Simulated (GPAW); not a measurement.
Crystal: Ru.

```
Ru
1.0
     2.70580    0.00000    0.00000
    -1.35290    2.34329    0.00000
     0.00000    0.00000    4.28190
Ru
2
Direct
  0.66667 0.33333 0.75000
  0.33333 0.66667 0.25000
```

| Quantity | Value |
| --- | --- |
| Program | GPAW 26.7.0 |
| Task | relaxation of cell and atoms |
| Functional | BLYP |
| Potentials or basis | PAW data sets generated in the run's folder for this functional |
| Cutoff | 600 eV |
| Basis | pw |
| k mesh | 8 × 8 × 5 |
| Occupations | fermi-dirac, width 0.05 eV |
| Spin | no spin polarisation |

At the start: pressure 16.3 GPa; volume 13.57 Å³/atom.

Problem. How do energy, volume and symmetry change on relaxing?

Solution. Over 7 steps the energy falls by 37.8 meV/atom and the volume is 14.32 Å³/atom (+5.5 %); space group P6_3/mmc (No. 194, to 0.05 Å).

Step by step:
```tsv
step	energy change (eV)	largest force (eV/Å)	pressure (GPa)	volume (Å³)
1	0.0000	0.0000	16.31	27.15
2	-0.0468	0.0001	9.50	27.72
3	-0.0754	0.0000	-0.08	28.65
4	-0.0754	0.0000	-0.07	28.65
5	-0.0755	0.0000	-0.05	28.65
6	-0.0755	0.0000	-0.03	28.64
7	-0.0756	0.0000	-0.01	28.64
```

Final structure:
```yaml
crystal:
  lattice:
    - [2.75708, 0.00000, 0.00000]
    - [-1.37854, 2.38770, 0.00000]
    - [0.00000, 0.00000, 4.35097]
  atoms:
    - { symbol: Ru, position: [0.66667, 0.33333, 0.75000] }
    - { symbol: Ru, position: [0.33333, 0.66667, 0.25000] }
```

Caveat: the real-space grid changes only in steps as the cell moves.

Cost: the BLYP cell relaxation behind this (2 atoms in its input) took 66 s of wall time on one thread of Arm Neoverse V2. The host was shared with other jobs, which can slow a run.
